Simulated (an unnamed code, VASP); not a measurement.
# Cross-check of Si54C53O (O_C) between VASP and the unnamed code

Aim: how closely do two programs agree when they are given the same cell, functional and k mesh? The cell is taken from a series of runs on this material, whose earlier steps may have relaxed, scaled, displaced or heated it; both programs get it as it stands.

Calculated with the unnamed code; plane waves, with VASP 6.6.1 beside it; r2SCAN.

## Step 1: The structure

The cell holds 108 atoms: 54 Si, 53 C and 1 O. Cell: a = 9.236 Å, b = 9.236 Å, c = 15.108 Å, α = 90.0°, β = 90.0°, γ = 120.0°. It derives from SiC (SiC (P6_3mc)). Nearest the centre at fractional (0.556, 0.444, 0.542): O108 at 0.23 Å, Si47 at 1.96 Å, Si29 at 1.97 Å, Si53 at 1.97 Å, Si27 at 2.21 Å, C100 at 3.05 Å, C77 at 3.06 Å, C59 at 3.06 Å. The cell carries charge +1.

## Step 2: unnamed code: single point, r2SCAN

The unnamed code runs on its PAW soft_1 files.

A single point takes one fixed geometry, so differences don't come from the geometry; what else differs is listed under the comparison.

input.yaml reads:

```yaml
crystal:
  checkpoint: "../qp1_M1.relax.run"
  host: checkpoint
total_charge: 1
basis:
  ecutwfc: 500
  xc_grid: 2
hamiltonian:
  xc: r2scan
  pseudopotentials: { kind: paw, paw: { folder: soft_1 } }
kpoints:
  mp_grid: { grid: [2, 2, 2], shift: [0.5, 0.5, 0.5] }
magnetization:
  spin_polarized: true
  initial_magnetization: 1
  spin_locking: { lock_magnetization: hard }
scf:
  occupations: { method: fermi_dirac, width: 0.01 }
  max_iter: 80
output:
  forces: true
  eigenvalues: true
  charged_corrections:
    epsilon: [7.09, 7.09, 7.35]
    static_epsilon: [10.43, 10.43, 10.95]
    defect_position: [0.555556, 0.444444, 0.541528]
  eigenstates: { localisation: true }
  populations: true
  efg: {}
checkpoint:
  read: "../qp1_M1.relax.run"
  write: "../qp1_M1.point.run"
  compress: false
  write_wavefunctions: false
  write_every: 100000
```

Command:

```
> dft run input.yaml --threads 4 --pin off --max-ram 15073MiB --backend cpu --events-out ev --progress --plain --runs-dir out
```

Numbers of over 12 decimals in the logs are rounded to 6 here.

What it wrote:

```text
Warning: This run holds its total moment fixed (magnetization.spin_locking.lock_magnetization: hard) and mixes its density by anderson or broyden (scf.mixing.algorithm, typed or taken by auto). Slabs with a fixed moment have converged under broyden above another state at the same moment, at the default mixing steps and at smaller ones, and under scf.lower_state_search: standard, light or off a state that such a mixer [...]
crystal.checkpoint: the structure is that of <dir>, a `relax` run, at its step 9: its result, under r2scan at a charge of 1 e; 108 atoms read, 0 with a starting moment; crystal.structure_sha256 for this input is
Engine: dft, x86_64-unknown-linux-gnu
Pseudopotentials: kind: paw
Pseudopotential: Si, paw, valence charge 4, recommended cutoff 500 eV (meta_gga), soft_1/Si.paw
Pseudopotential: C, paw, valence charge 4, recommended cutoff 500 eV (meta_gga), soft_1/C.paw
Pseudopotential: O, paw, valence charge 6, recommended cutoff 500 eV (meta_gga), soft_1/O.paw
Functional definition: r2SCAN
  parameter k0 = 0.174
  parameter k1 = 0.065
  parameter a1 = 4.9479
  exchange = r2scan_x(k0 = k0, k1 = k1, a1 = a1)
  correlation = r2scan_c
Crystal: 108 atoms, lattice volume = 1116.095 Å³
Basis set: ecut = 500 eV, 28399 PW (Γ), exchange–correlation on 144×144×240 points (8 copies of the dense FFT grid, shifted against one another)
Bands: 325, of which v1, the nominal top of the filled ones, is band 217 counted from 1 (216 counted from 0)
Symmetry: 1 space group operations
Space group: P1 (ITA 1), of the structure as read, at distance tolerance 1.0e-4 Å
Magnetic group: BNS 1.1 (UNI 1), of the structure as read, at distance tolerance 1.0e-4 Å
k-points: 4 of 8 (time reversal used)
Non-local potential: Si, projectors of the file, l = 0: 2, l = 1: 2, l = 2: 1
Non-local potential: C, projectors of the file, l = 0: 2, l = 1: 2, l = 2: 1
Non-local potential: O, projectors of the file, l = 0: 2, l = 1: 2, l = 2: 1
PAW form: soft (Blöchl's): semilocal exchange-correlation on the pseudo side does not see the compensation charge
PAW frozen core: Si, regenerated for the run's functional (the file was generated under x = pbe(κ = 0.804, μ = 0.219515), c = pbe(β = 0.066725))
PAW frozen core: C, regenerated for the run's functional (the file was generated under x = pbe(κ = 0.804, μ = 0.219515), c = pbe(β = 0.066725))
PAW frozen core: O, regenerated for the run's functional (the file was generated under x = pbe(κ = 0.804, μ = 0.219515), c = pbe(β = 0.066725))
PAW one-centre angular grid: Si, 302 points (default); XC on 160 Gauss nodes
PAW one-centre angular grid: C, 302 points (default); XC on 219 of its mesh's 2255 points in the sphere
PAW one-centre angular grid: O, 302 points (default); XC on 160 Gauss nodes
Initial density: read from a saved state, or passed on in memory by an earlier SCF of this step, an earlier step, the calling program or the single point that the run made first
Stability of the state it starts from, as read at its close in the collinear treatment: not read, because the mixer in use, unlike msr1, does not test its closes by its own steps (another_mixer); its run was given moments
Starting moments: Σ|m| = 1 μB on 108 of 108 sites; this step starts from the density that it was given
Initial wavefunctions: pseudopotential atomic-orbital guess — the wavefunctions supplied were not used: k-point sampling differs
Functional: x = r2scan, c = r2scan; τ floored in thin density (d = 2e-4 eV/Å³)
iter 1 solved again at ethr=1.71e-5 eV; its pass at ethr=3.10e-3 eV (dr2=7.41e-2 eV) is discarded
SCF iter   1: F=—  HF=-48457.579754 eV  |F-HF|=—  |Δ(HF+E_count)|=         —  Δρ=1.54e-3 (↑1.54e-3 ↓1.51e-3)  dr2=7.27e-2  dr2_τ=1.15e-3  dr2_m=5.59e-4  M=1.000 μB ∫|m|=1.180 μB  β_m=1.20  ethr=1.71e-5  ⟨swp⟩=8.5  Hψ=19469  notcnv=0  defer=4
preconditioner: auto → Resta (q_TF=auto, 2.330 Å⁻¹)  ε∞=4.3  [insulator: Δε(μ)=0.811 eV  Ē_g=12.731 eV  σ=0.010 eV  W_gap=1.00  n_scr=244 (ndim 8)  ℏωp=23.1 eV  f_vac=0.000  D(μ)=0.00/eV (n_scr^D=0)  ε∞_Penn≈4.3]
spin=Collinear: Resta preconditioning applied to the charge; magnetization (m = ρ↑ − ρ↓) channel mixes plain (no charge-response kernel on spin).
SCF iter   2: F=—  HF=-48457.585212 eV  |F-HF|=—  |Δ(HF+E_count)|=   5.46e-3  Δρ=1.08e-3 (↑1.08e-3 ↓1.08e-3)  dr2=3.47e-2  dr2_τ=1.22e-4  dr2_m=2.83e-5  M=1.000 μB ∫|m|=1.177 μB  β_m=1.20  ethr=1.68e-5  ⟨swp⟩=3.4  Hψ=4776  notcnv=0  κ⁻¹=1.0e0(r=1)
[...]
k-point 3 ↓: bands = [... 213 lower, 9.0871, 9.1558, 9.3845, 11.6432, 12.1704, 12.3727, 12.6924, 12.8330, ... 104 higher]
--- Löwdin populations: 108 sites ---
  site symbol       q [e]    m [muB]
     0     Si      2.9264     0.0028
     1     Si      2.9248     0.0015
     2     Si      2.9358     0.0159
     3     Si      2.9393     0.0006
     4     Si      2.9500     0.0122
     5     Si      2.9388    -0.0001
     6      C      4.9803     0.0001
     7      C      4.9799     0.0007
     8      C      4.9718     0.0053
     9      C      4.9681     0.0011
    10      C      4.9607     0.0014
    11      C      4.9698     0.0013
    12     Si      2.9252     0.0016
    13     Si      2.9251     0.0015
    14     Si      2.9369     0.0148
    15     Si      2.9395     0.0010
    16     Si      2.9474     0.0099
    17     Si      2.9391    -0.0001
    18      C      4.9801     0.0001
    19      C      4.9799     0.0008
    20      C      4.9664     0.0013
    21      C      4.9680     0.0009
    22      C      4.9631     0.0023
    23      C      4.9701     0.0019
[...]
100     Si      2.8494     0.0621
   101     Si      2.9376     0.0005
   102      C      4.9831     0.0041
   103      C      4.9866    -0.0029
   104      C      4.9718     0.0053
   105      C      4.9682     0.0011
   106      C      4.9607     0.0014
   107      C      4.9698     0.0013
  spilling = 0.010282 (of n_electrons = 433.000000)
```

The job ended after 3.4 min (4 threads of Intel Xeon Platinum 8488C (Sapphire Rapids), shared host; peak memory 9.3 GiB).

## Step 3: VASP: single point, r2SCAN

The same cell, functional, mesh and smearing now go to VASP, with its own data sets.

Lines of VASP's logs that name or quote its potential files are left out.

INCAR reads:

```
SYSTEM = Si54C53O
PREC = Accurate
ENCUT = 580
EDIFF = 1E-06
NELM = 200
ISMEAR = -1
SIGMA = 0.01
LREAL = Auto
ALGO = Normal
METAGGA = R2SCAN
LASPH = .TRUE.
NELECT = 433
NBANDS = 292
ISPIN = 2
MAGMOM = 0 0 0 0 0 -0 0 0 0 0 0 -0 0 0 0 0 0 0 0 0 0 0 0 0 0 0 0.07 0 0.01 0 0 0 0 0 0 0 0 0 0 0 0 -0 0 0 0 0 0.01 0 0 0 0 0 0.01 0 -0 0 0 0 0 0 -0 0 0 0 0 0 0.01 0 -0 0 -0 0 0.01 0 -0 0 0 0 0 -0 -0 0 0 0.01 0 0 0 0 0 -0 0 0 0 0 0 0 -0 -0 0 0 0 0 -0 0 0 0 0 0.04
LORBIT = 11
LWAVE = .FALSE.
LCHARG = .FALSE.
ISIF = 2
ISYM = 0
NUPDOWN = 1
GGA_COMPAT = .FALSE.
LMIXTAU = .TRUE.
```

POSCAR reads:

```
Si54C53O
1.0
    9.2359949282      0.0000000000      0.0000000000
   -4.6179974641      7.9986062370      0.0000000000
    0.0000000000      0.0000000000     15.1078644027
Si C O
54 53 1
Direct
    0.1115645211      0.2212801945      0.8333884407
    0.2212476021      0.1103900815      0.3317135495
    0.2217969144      0.1102786623      0.6671677390
[... 1 atom line left out ...]
    0.9991406170      0.0008566206      0.4989470400
[... 2 atom lines left out ...]
    0.2212821750      0.4454898402      0.3317692983
    0.2219949926      0.4436854878      0.6669218545
[... 1 atom line left out ...]
    0.9991034070      0.3327611228      0.4990749188
[... 5 atom lines left out ...]
    0.0005888216      0.6673917179      0.4989539958
[... 1 atom line left out ...]
    0.4444387145      0.2206475740      0.8350651073
    0.5544001737      0.1105884365      0.3319166402
    0.5558172710      0.1104192189      0.6669205445
[... 1 atom line left out ...]
    0.3326121610      0.9994011809      0.4989557129
[... 1 atom line left out ...]
    0.4450052793      0.5549327956      0.8347602741
    0.5550467303      0.4448709161      0.3310963405
    0.5566108998      0.4432710398      0.6875170608
[... 1 atom line left out ...]
    0.3246939245      0.3297400329      0.4956904354
[... 2 atom lines left out ...]
    0.5545227756      0.7787490855      0.3317777889
    0.5563008557      0.7780371329      0.6669442044
[... 1 atom line left out ...]
    0.3327823266      0.6672319631      0.4989040309
[... 5 atom lines left out ...]
    0.6672800583      0.0009299912      0.4990935150
[... 1 atom line left out ...]
    0.7792278883      0.5554615237      0.8350161892
    0.8893694719      0.4455332891      0.3319243647
    0.8895636771      0.4441533261      0.6668979902
[... 1 atom line left out ...]
    0.6703286752      0.3296534242      0.4963979528
[... 2 atom lines left out ...]
    0.8895575125      0.7786758132      0.3317057126
    0.8896989329      0.7781953281      0.6671719562
[... 1 atom line left out ...]
    0.6702697059      0.6753116751      0.4956626868
[... 3 atom lines left out ...]
    0.1116717017      0.2217252089      0.7080258692
[... 1 atom line left out ...]
    0.2247995454      0.1132786354      0.5415670708
[... 5 atom lines left out ...]
    0.2248603148      0.4451116236      0.5416065877
[... 2 atom lines left out ...]
    0.9993612426      0.6674149113      0.3741537408
[... 5 atom lines left out ...]
    0.3325238576      0.0005891965      0.3741577967
    0.4424425377      0.2175505724      0.7092303704
[... 1 atom line left out ...]
    0.5546398418      0.1132145843      0.5415763745
[... 2 atom lines left out ...]
    0.3327357260      0.3339717562      0.3733714423
    0.4437644378      0.5562816799      0.7087240873
[... 3 atom lines left out ...]
    0.3327111012      0.6673120117      0.3741443796
[... 2 atom lines left out ...]
    0.5549519497      0.7752029138      0.5415971449
[... 3 atom lines left out ...]
    0.7780100381      0.2219966696      0.7080140522
[... 4 atom lines left out ...]
    0.6657039223      0.3342680701      0.3738050025
    0.7824587550      0.5575526485      0.7091863881
[... 1 atom line left out ...]
    0.8867607085      0.4453664352      0.5415597426
[... 2 atom lines left out ...]
    0.6659286353      0.6671552158      0.3733566384
    0.7782293766      0.8883042932      0.7080281920
[... 1 atom line left out ...]
    0.8867709326      0.7752785014      0.5415864098
[... 1 atom line left out ...]
    0.5545842969      0.4455172422      0.5260835515
```

KPOINTS reads:

```
Points of the shifted mesh
8
Reciprocal
 0.2500000000  0.2500000000  0.2500000000 1
 0.2500000000  0.2500000000  0.7500000000 1
 0.2500000000  0.7500000000  0.2500000000 1
 0.2500000000  0.7500000000  0.7500000000 1
 0.7500000000  0.2500000000  0.2500000000 1
 0.7500000000  0.2500000000  0.7500000000 1
 0.7500000000  0.7500000000  0.2500000000 1
 0.7500000000  0.7500000000  0.7500000000 1
```

Potentials, in the order of the species: Si, C and O (PBE family, release 64).

Command:

```
> export OMP_NUM_THREADS=3
> mpirun -np 1 vasp_std
```

What it wrote:

```text
[banner, memory and clock lines left out]
running    1 mpi-ranks, on    1 nodes
[...]
Offloading initialized ...    1 GPUs detected
[...]
|                                                                             |
|               ----> ADVICE to this user running VASP <----                  |
|                                                                             |
|     You enforced a specific xc type in the INCAR file but a different       |
|     [... a line on the potential file left out ...]
|     I HOPE YOU KNOW WHAT YOU ARE DOING!                                     |
|                                                                             |

 LDA part: xc-table for (None), standard interpolation
 POSCAR, INCAR and KPOINTS ok, starting setup
[...]
entering main loop
       N       E                     dE             d eps       ncg     rms          rms(c)
DAV:   1     0.122793882792E+04    0.12279E+04   -0.21835E+05  9344   0.151E+03
DAV:   2    -0.104458490626E+04   -0.22725E+04   -0.21443E+04 11400   0.257E+02
DAV:   3    -0.120922031689E+04   -0.16464E+03   -0.16279E+03 11448   0.643E+01
DAV:   4    -0.121295096879E+04   -0.37307E+01   -0.37131E+01 11288   0.105E+01
DAV:   5    -0.121305763437E+04   -0.10667E+00   -0.10647E+00 11344   0.167E+00BRMIX: very serious problems
 the old and the new charge density differ
 old charge density:   434.00000 new  433.00000
    0.675E+01
DAV:   6    -0.104760458297E+04    0.16545E+03   -0.24849E+02 10760   0.217E+01    0.375E+01
DAV:   7    -0.104927916845E+04   -0.16746E+01   -0.36755E+01 11648   0.895E+00    0.164E+01
DAV:   8    -0.104980336155E+04   -0.52419E+00   -0.18597E+00 10752   0.250E+00    0.352E+00
DAV:   9    -0.104983980775E+04   -0.36446E-01   -0.28151E-01 10736   0.975E-01    0.114E+00
[...]
DAV:  16    -0.104984197171E+04   -0.55589E-06   -0.29294E-05 10816   0.104E-02    0.158E-02
DAV:  17    -0.104984196895E+04    0.27612E-05   -0.21973E-05 10440   0.918E-03    0.434E-03
DAV:  18    -0.104984196885E+04    0.10513E-06   -0.51516E-06  8360   0.353E-03
   1 F= -.10498420E+04 E0= -.10498420E+04  d E =-.929401E-14  mag=     0.9977
```

Hardware: 1 × NVIDIA H100 80GB HBM3 (shared with other runs) with 1 MPI rank × 3 threads of AMD EPYC 7R13 (Zen 3), shared host.

OUTCAR, selected parts (step 3):

```text
  FREE ENERGIE OF THE ION-ELECTRON SYSTEM (eV)
  ---------------------------------------------------
  free  energy   TOTEN  =     -1049.8419688481 eV

  energy  without entropy=    -1049.8419688481  energy(sigma->0) =    -1049.84196885

 magnetization (x)
# of ion       s       p       d       tot
------------------------------------------
    1        0.000   0.001   0.000   0.001
    2        0.000   0.000   0.000   0.001
    3        0.001   0.004   0.000   0.005
    4        0.000   0.000   0.000   0.000
    5        0.001   0.001   0.000   0.002
    6        0.000  -0.000   0.000  -0.000
    7        0.000   0.000   0.000   0.000
    8        0.000   0.000   0.000   0.001
    9        0.001   0.004   0.000   0.005
   10        0.000   0.000   0.000   0.001
   11        0.001   0.001   0.000   0.001
   12        0.000  -0.000   0.000  -0.000
   13       -0.000   0.000   0.000   0.000
[...]
--------------------------------------------------
tot          0.100   0.256   0.000   0.356
```

The run ends at a pressure of -1.88 GPa, with forces up to 0.16 eV/Å.

## Step 4: Comparison

Known differences besides the potentials themselves: VASP starts from the moments at which the unnamed code ended; VASP keeps PBE cores, the unnamed code makes them for the functional; the cutoff is 500 eV in the unnamed code and 580 eV in VASP (PREC = Accurate, projectors in real space); site moments are counted in spheres of each program's own size. Total energies have different zeros and are not compared.

Compared:

```
                             quantity  unnamed  VASP  difference
total moment, fixed by the input (μB)    1.00  1.00        0.00
                  moment on Si27 (μB)    0.07  0.14       -0.08
```

Forces on 8 of the 108 atoms, those with the largest forces and the largest differences (eV/Å; atoms numbered as in POSCAR):

```
atom        unnamed x, y, z           VASP x, y, z
Si29   0.032, -0.111, 0.090   0.005, -0.126, 0.084
Si45   0.099, -0.022, 0.066   0.094, -0.023, 0.069
Si47  0.005, -0.002, -0.062  0.032, -0.018, -0.066
Si53    0.115, 0.031, 0.099    0.114, 0.062, 0.093
 C67  -0.086, 0.067, -0.058  -0.086, 0.067, -0.056
 C73  -0.107, 0.037, -0.065  -0.107, 0.038, -0.063
 C75    0.062, 0.125, 0.007    0.062, 0.119, 0.007
 C98  -0.091, -0.128, 0.010  -0.086, -0.125, 0.010
```

The forces differ by 4.0 meV/Å r.m.s., which is 8.8 % of the r.m.s. force of 0.045 eV/Å (both taken over all components). The cell carries a charge of +1 e against a uniform background, so its pressure also hangs on how the neutralising background is counted, and in a defect's cell a gap may be the spacing between its levels.

## Step 5: Outcome

| Property | Result |
| --- | --- |
| r.m.s. force difference (single point, r2SCAN) | 4.0 meV/Å |

What this shows: The r.m.s. force difference is 4.0 meV/Å (single point, r2SCAN), within the 12 meV/Å picked in this series as the mark of a large difference. Such differences can come from data sets, numerical settings and the points named under the comparisons, not from the functional's error against experiment.

[Lines on the potential files, build, host, timing and source positions are cut from VASP's logs without a mark.]

[Logs are printed without paths, hosts, clocks, repeated set-up lines and the standing remarks that a program may print on its own settings, such as how far it seeks lower states.]

[Hosts, paths, dates, database ids (printed as entryN), source tags and the programs' standing remarks are cut or masked in the printed files.]

[VASP runs that did not converge can be left out without a line of their own.]
